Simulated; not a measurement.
# NaCrO2 (R-3m): a series of runs, part 2 of 3

The steps go on from the part before.

## Step 3: Elastic constants, PBE, collinear spin, ferromagnetic start

input.yaml

```yaml
crystal:
  lattice:
    - [1.4954021916, 0.8633708579, 5.2541103959]
    - [-1.4954021916, 0.8633708579, 5.2541103959]
    - [0.0, -1.7267417157, 5.2541103959]
  atoms:
    - { symbol: Cr, position: [0.0, 0.0, 0.0], spin: 3.0 }
    - { symbol: Na, position: [0.5, 0.5, 0.5] }
    - { symbol: O, position: [0.73280372, 0.73280372, 0.73280372] }
    - { symbol: O, position: [0.26719628, 0.26719628, 0.26719628] }
hamiltonian:
  xc: pbe
  pseudopotentials: { kind: paw }
magnetization:
  spin_polarized: true
kpoints:
  mp_grid: { grid: [7, 7, 7] }
scf:
  occupations: { method: gaussian, width: 0.01 }
output:
  forces: true
  stress: true
elastic:
  mode: relaxed_ion
  stencil: two_point
```

Potentials or basis: built-in PAW.

Run with:

```bash
dft run input.yaml --threads 2 --pin off --max-ram 5632MiB --backend cpu --events-out ev --progress --plain --runs-dir out
```

The program printed:

```text
Warning: RAYON_NUM_THREADS=2 ignored (pool sized by the plan → 2); use --threads N
Engine: dft, x86_64-unknown-linux-gnu
Pseudopotentials: kind: paw
Pseudopotential: Cr, paw, valence charge 14, recommended cutoff 420 eV (normal), Cr.paw
Pseudopotential: Na, paw, valence charge 9, recommended cutoff 420 eV (normal), Na.paw
Pseudopotential: O, paw, valence charge 6, recommended cutoff 420 eV (normal), O.paw
Functional definition: PBE
  parameter kappa = 0.804
  parameter beta = 0.06672455060314922
  exchange = pbe_x(kappa = kappa, mu = beta*pi^2/3)
  correlation = pbe_c(beta = beta)
Crystal: 4 atoms, lattice volume = 40.701 Å³
Basis set: ecut = 420 eV, 791 PW (Γ), exchange–correlation on 80×80×80 points (8 copies of the dense FFT grid, shifted against one another)
Bands: 23, of which v1, the nominal top of the filled ones, is band 18 counted from 1 (17 counted from 0)
[... 390 lines left out ...]
        16.289    -16.289      0.000     70.405      0.000      0.000
         0.000     -0.000      0.000     -0.000     70.405     16.289
         0.000     -0.000      0.000     -0.000     16.234    112.986
  reference stress σ⁰ (GPa):     -4.589     -4.589     -4.105      0.000     -0.000     -0.000
  C* (energy form; C + prestress term) asymmetry max|C*_kj − C*_jk| = 5.451e-2 GPa — a small one proves nothing (zero by symmetry where the batch's group is 432, −43m or m−3m); a large one is finite-difference/SCF noise where every solve meets its electron count
  moduli (Voigt/Reuss/Hill, GPa): K = 145.19/140.59/142.89   G = 91.84/84.94/88.39   E = 219.84   ν = 0.244
  mechanically stable: yes (min eigenvalue of sym C = 64.90 GPa)
  strain η (Voigt 11):  stress-route row diagonal C_11 = 312.81 GPa, energy-path curvature d²(F+E_count+ΔE)/dδ²/Ω₀ = 310.39 GPa
         δ    σ_11 (GPa)             F (eV)   n_scf  n_hpsi   n_pw
    -2.000e-3      -5.2174       -6001.6417344       2   36228    805   relax 4 steps, max|allowed force component| 2.00e-6 eV/Å
     2.000e-3      -3.9661       -6001.6465129       2   35894    809   relax 3 steps, max|allowed force component| 2.70e-7 eV/Å
  strain η (Voigt 33):  stress-route row diagonal C_33 = 220.81 GPa, energy-path curvature d²(F+E_count+ΔE)/dδ²/Ω₀ = 220.32 GPa
         δ    σ_33 (GPa)             F (eV)   n_scf  n_hpsi   n_pw
    -2.000e-3      -4.5491       -6001.6420651       2   15715    804   relax 3 steps, max|allowed force component| 7.53e-8 eV/Å
     2.000e-3      -3.6659       -6001.6463155       2   15854    809   relax 3 steps, max|allowed force component| 3.61e-7 eV/Å
  strain η (Voigt 23):  stress-route row diagonal C_44 = 70.40 GPa, energy-path curvature d²(F+E_count+ΔE)/dδ²/Ω₀ = 72.56 GPa
         δ    σ_23 (GPa)             F (eV)   n_scf  n_hpsi   n_pw
    -2.000e-3      -0.1403       -6001.6442414       2   35978    806   relax 3 steps, max|allowed force component| 1.03e-5 eV/Å
     2.000e-3       0.1413       -6001.6442507       2   35774    807   relax 3 steps, max|allowed force component| 3.05e-7 eV/Å
```

elastic.tsv:

```text
# convention: tension-positive GPa; Voigt order 11 22 33 23 13 12; engineering shear strains; stresses and constants hold the Pulay correction, whose part of sigma0, of c and of each member's stress the lines and columns named pulay_correction_..._gpa give (of c_energy it is that of c and, on the columns of strains 1 to 3, that of sigma0; of a layer's constants it is that of c in the plane, times a tenth of its plane spacing in ang); where a line pulay_correction_withheld stands none holds it
[... 16 lines left out ...]
6	5.4303955137e-29	-1.6287894769e-28	1.6290687652e-28	-3.4236459154e-17	1.6233997880e1	1.1298605120e2	5.4303955137e-29	-1.6287894769e-28	1.6290687652e-28	-3.4236459154e-17	1.6233997880e1	1.1298605120e2	1.0354390608e-30	-3.1056895248e-30	3.1062220569e-30	-6.5280267380e-19	-3.2659240996e-1	6.8175519037e-1
```

elastic_members.tsv:

```text
# convention: tension-positive GPa; Voigt order 11 22 33 23 13 12; engineering shear strains; stresses and constants hold the Pulay correction, whose part of sigma0, of c and of each member's stress the lines and columns named pulay_correction_..._gpa give (of c_energy it is that of c and, on the columns of strains 1 to 3, that of sigma0; of a layer's constants it is that of c in the plane, times a tenth of its plane spacing in ang); where a line pulay_correction_withheld stands none holds it
[... 13 lines left out ...]
3	2.0000000000e-3	-4.5572154408e0	-4.6224540634e0	-4.1063581080e0	1.4130101342e-1	5.3778518834e-18	2.8976623639e-16	-6.0016442507e3	-6.0016442507e3	2	35774	807	3	3.0526372214e-7	0.0000000000e0	-6.4196796013e-1	-6.4177424012e-1	-6.4113536011e-1	2.0182455191e-3	-6.7854819816e-20	1.0856771171e-18	2.6608188333e-4	0.0000000000e0
```

It took 71 s on 2 threads of Intel Xeon Platinum 8488C (Sapphire Rapids), shared host; peak memory 0.6 GiB.

What came out:

- Free energy: -6001.6443 eV
- Pressure: 4.4 GPa
- Band gap on the k mesh: 1.40 eV, indirect (least direct gap 1.60 eV)
- Net moment: 3.00 μB per cell
- Absolute moment: 3.04 μB per cell
- Site moments: Cr +2.42; Na +0.00; O +0.03 μB
- Voigt bulk modulus: 145 GPa

Levels at points of the mesh, in eV from the valence-band top:
Spin up:
```csv
k point,band 17,band 18,band 19,band 20,band 21,band 22
"(0.00, 0.00, 0.00)",-1.17,-1.17,-0.20,2.71,2.71,3.20
```
Spin down:
```
           k point  band 13  band 14  band 15  band 16  band 17  band 18  band 19  band 20
(0.00, 0.00, 0.00)    -4.70    -2.63    -2.38    -2.38     1.94     1.94     2.73     3.56
```

Elastic tensor in Voigt notation (GPa, in the Cartesian axes of the cell as first typed):
```
313  87  72  16   0   0
 87 313  72 -16   0   0
 71  71 221   0   0   0
 16 -16   0  70   0   0
  0   0   0   0  70  16
  0   0   0   0  16 113
```

Caveat: the cell is more than 3 GPa from zero pressure, which shifts response properties; odd divisions of the mesh miss points on the zone boundary, where band edges often lie, so the gap on the mesh can be too wide; the pressure holds a Pulay correction of +0.6 GPa for the finite cutoff; a cell with one magnetic atom can't hold antiferromagnetic order, which such compounds often take. A k mesh can miss the band edges.

## Step 4: Born charges and dielectric tensor, PBE, collinear spin, ferromagnetic start

input.yaml, as its differences from that of step 3:

```diff
@@ -16,3 +16,3 @@
 kpoints:
-  mp_grid: { grid: [7, 7, 7] }
+  mp_grid: { grid: [10, 10, 10] }
 scf:
@@ -20,6 +20,4 @@
 output:
-  forces: true
-  stress: true
-elastic:
-  mode: relaxed_ion
-  stencil: two_point
+  eigenvalues: true
+dielectric:
+  method: response
```

Potentials or basis: built-in PAW.

Run with:

```bash
dft run input.yaml --threads 2 --pin off --max-ram 5632MiB --backend cpu --events-out ev --progress --plain --runs-dir out
```

The program printed:

```text
Warning: RAYON_NUM_THREADS=2 ignored (pool sized by the plan → 2); use --threads N
Engine: dft, x86_64-unknown-linux-gnu
Pseudopotentials: kind: paw
Pseudopotential: Cr, paw, valence charge 14, recommended cutoff 420 eV (normal), Cr.paw
Pseudopotential: Na, paw, valence charge 9, recommended cutoff 420 eV (normal), Na.paw
Pseudopotential: O, paw, valence charge 6, recommended cutoff 420 eV (normal), O.paw
Functional definition: PBE
  parameter kappa = 0.804
  parameter beta = 0.06672455060314922
  exchange = pbe_x(kappa = kappa, mu = beta*pi^2/3)
  correlation = pbe_c(beta = beta)
Crystal: 4 atoms, lattice volume = 40.701 Å³
Basis set: ecut = 420 eV, 791 PW (Γ), exchange–correlation on 80×80×80 points (8 copies of the dense FFT grid, shifted against one another)
Bands: 23, of which v1, the nominal top of the filled ones, is band 18 counted from 1 (17 counted from 0)
Symmetry: 12 space group operations
Space group: R-3m (ITA 166), of the structure as read, at distance tolerance 3.4e-5 Å
Magnetic group: BNS 166.97 (UNI 1327), of the structure as read, at distance tolerance 3.4e-5 Å
k-points: 116 of 1000
Non-local potential: Cr, projectors of the file, l = 0: 3, l = 1: 2, l = 2: 3, l = 3: 1
Non-local potential: Na, projectors of the file, l = 0: 3, l = 1: 2, l = 2: 1
[... 48 lines left out ...]
  E_ewald      = -2980.988699
  E_smearing   = -0.000000  (= −TS)
  E_closure    = 0.000000  (closes the sum)
  Σ components = -6001.644199   (vs F -6001.644199, Δ=0.00e0)
--- Band table (eV; the first three rows and the last of 564) ---
  k-point 0 ↑: bands = ["-62.2098", "-40.7325", "-33.5726", "-33.4871", "-33.4871", "-12.7249", "-12.5708", "-12.5708", "-8.9273", "-7.3907", "3.8967", "5.4406", "5.4406", "7.9579", "8.2498", "8.2498", "9.4851", "9.4851", "10.4542", "13.3573", "13.3573", "13.8718", "17.7451"]
  k-point 1 ↑: bands = ["-62.2080", "-40.7301", "-33.5696", "-33.5035", "-33.4908", "-12.7146", "-12.5996", "-12.5758", "-8.8188", "-7.4131", "4.0573", "5.2911", "5.5109", "7.5899", "7.9564", "8.0584", "9.6440", "9.7402", "10.4905", "13.0925", "13.3213", "14.3475", "18.1991"]
  k-point 2 ↑: bands = ["-62.2034", "-40.7239", "-33.5620", "-33.5458", "-33.5002", "-12.6888", "-12.6712", "-12.5892", "-8.5323", "-7.4669", "4.4642", "5.0393", "5.6845", "6.4076", "7.4831", "8.1041", "9.7358", "10.0943", "10.5628", "12.6670", "13.2650", "15.4696", "19.0305"]
  k-point 281 ↓: bands = ["-59.2374", "-40.7333", "-30.6086", "-30.5960", "-30.5960", "-12.7519", "-12.5713", "-12.5713", "-8.5800", "-7.5732", "5.2193", "6.0090", "6.0090", "6.7516", "8.2140", "8.2140", "12.6051", "12.6051", "13.3309", "14.7163", "14.7163", "15.9461", "17.2848"]
--- Dielectric response (ions clamped): 2 representative field directions + reference, on 282 of 1000 k-points (Σ response iterations 17) ---
  k mesh reduced under 2 symmetry operations, with k and −k counted as one. Each operation leaves every solved perturbation unchanged. A smaller set is not considered because the run solves the response to a homogeneous field
  ε∞ (high-frequency dielectric tensor):
        5.507678     0.000000     0.000000
       -0.000000     5.507678    -0.000000
        0.000000    -0.000000     3.390892
  Born effective charges Z* (e; rows j = field, columns β = displacement):
    site 0:
         3.73286    0.00000   -0.00000
         0.00000    3.73286   -0.00000
         0.00000   -0.00000    1.32830
    site 1:
         0.96303    0.00000    0.00000
         0.00000    0.96303    0.00000
         0.00000    0.00000    1.49652
    site 2:
        -2.34795    0.00000    0.00000
         0.00000   -2.34795    0.00000
         0.00000    0.00000   -1.41241
    site 3:
        -2.34795    0.00000    0.00000
         0.00000   -2.34795    0.00000
         0.00000    0.00000   -1.41241
  Z* charge neutrality: 7.029e-5 e pre-enforcement
  k-mesh period / interband length: 29.9 Å / 1.32 Å = 22.71 at k = (0.0000, 0.0000, 0.0000) (spin ↓), direct gap 4.316 eV — 14 or more, which is no proof of convergence
```

Run time: 2.4 min. Hardware: 2 threads of Intel Xeon Platinum 8488C (Sapphire Rapids), shared host; peak memory 1.7 GiB.

What came out:

```
Free energy                             : -6001.6442 eV
Band gap on the k mesh                  : 1.33 eV, indirect (least direct gap 1.55 eV)
Net moment                              : 3.00 μB per cell
Absolute moment                         : 3.04 μB per cell
Site moments                            : Cr +2.43; Na +0.00; O +0.03 μB
Electronic dielectric tensor (diagonal) : 5.51, 5.51, 3.39
Born charges (mean of the diagonal)     : Cr +2.93; Na +1.14; O -2.04 e
```

Electronic dielectric tensor:
```
5.51 0.00 0.00
0.00 5.51 0.00
0.00 0.00 3.39
```

Born effective charge tensors (e):
atom 1, Cr
```
3.73 0.00 0.00
0.00 3.73 0.00
0.00 0.00 1.33
```
atom 2, Na
```
0.96 0.00 0.00
0.00 0.96 0.00
0.00 0.00 1.50
```
atom 3, O
```
-2.35  0.00  0.00
 0.00 -2.35  0.00
 0.00  0.00 -1.41
```
atom 4, O
```
-2.35  0.00  0.00
 0.00 -2.35  0.00
 0.00  0.00 -1.41
```

Caveat: a cell with one magnetic atom can't hold antiferromagnetic order, which such compounds often take. A k mesh can miss the band edges.

(Part 2 of 3 ends here.)
